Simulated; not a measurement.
Li2ZnCl4: field gradients at two levels of theory

Cell: an entry of the Crystallography Open Database (COD) whose atoms were relaxed with PBE, the cell held.

```
CELL_PARAMETERS angstrom
12.77600 0.00000 0.00000
0.00000 7.41760 0.00000
0.00000 0.00000 6.11100
ATOMIC_POSITIONS crystal
Li 0.00000 0.00000 0.00000
Li 0.50000 0.00000 0.50000
Li 0.50000 0.50000 0.50000
Li 0.00000 0.50000 0.00000
Li 0.26976 0.25000 0.99327
Li 0.23024 0.75000 0.49327
Li 0.76976 0.25000 0.50673
Li 0.73024 0.75000 0.00673
Zn 0.08904 0.25000 0.41751
Zn 0.41096 0.75000 0.91751
Zn 0.58904 0.25000 0.08249
Zn 0.91096 0.75000 0.58249
Cl 0.08957 0.25000 0.78576
Cl 0.41043 0.75000 0.28576
Cl 0.58957 0.25000 0.71424
Cl 0.91043 0.75000 0.21424
Cl 0.42598 0.25000 0.24669
Cl 0.07402 0.75000 0.74669
Cl 0.92598 0.25000 0.25331
Cl 0.57402 0.75000 0.75331
Cl 0.16576 0.00682 0.24991
Cl 0.33424 0.99318 0.74991
Cl 0.66576 0.49318 0.25009
Cl 0.83424 0.50682 0.75009
Cl 0.83424 0.99318 0.75009
Cl 0.66576 0.00682 0.25009
Cl 0.33424 0.50682 0.74991
Cl 0.16576 0.49318 0.24991
```

Atom numbers follow the list; atoms alike are taken as one site, whose name carries the number of the first.

First run. Computed with an electronic-structure code: DFT, PBE, plane waves and PAW, scalar-relativistic, 420 eV cutoff, Γ-centred 3×4×5 k-points, Fermi–Dirac smearing 0.02 eV.

| site | atom | V_zz (10²¹ V/m²) | η |
| --- | --- | --- | --- |
| Li1 | 1 | 0.023 | 0.56 |
| Li5 | 5 | 0.028 | 0.05 |
| Zn | 9 | -1.80 | 0.58 |
| Cl13 | 13 | 12.27 | 0.06 |
| Cl17 | 17 | 8.75 | 0.38 |
| Cl21 | 21 | 9.51 | 0.24 |

Second run. The same atoms and settings, except that the functional is r2SCAN and the cutoff is 500 eV.

(1) What does the second run give?

Answers

(1) 

```csv
site,atom,V_zz,η,change of V_zz
Li1,1,0.027,0.36,0.00
Li5,5,0.027,0.27,0.00
Zn,9,-1.86,0.57,-0.06
Cl13,13,11.49,0.06,-0.78
Cl17,17,8.21,0.36,-0.54
Cl21,21,8.93,0.22,-0.58
```

The largest change of V_zz is on Cl13, from 12.27 to 11.49. In per cent, |V_zz| changes by +4 on Zn, -6 on Cl (all sites that start above 0.5).

For the second run: With these PAW files V_zz is typically within 2 to 3 % of all-electron values, but misses above 10 % occur on Zn.

Run times: of two timed runs behind this (inputs of 28 atoms), the shorter took 4.9 min of wall time and the longer 7.4 min, on one thread of Arm Neoverse V1. Launch command: `dft run input.yaml --threads 1 --pin off --max-ram 3072MiB --backend cpu --events-out ev --progress --plain --runs-dir out`. The hosts were shared with other jobs. The program was a development build.
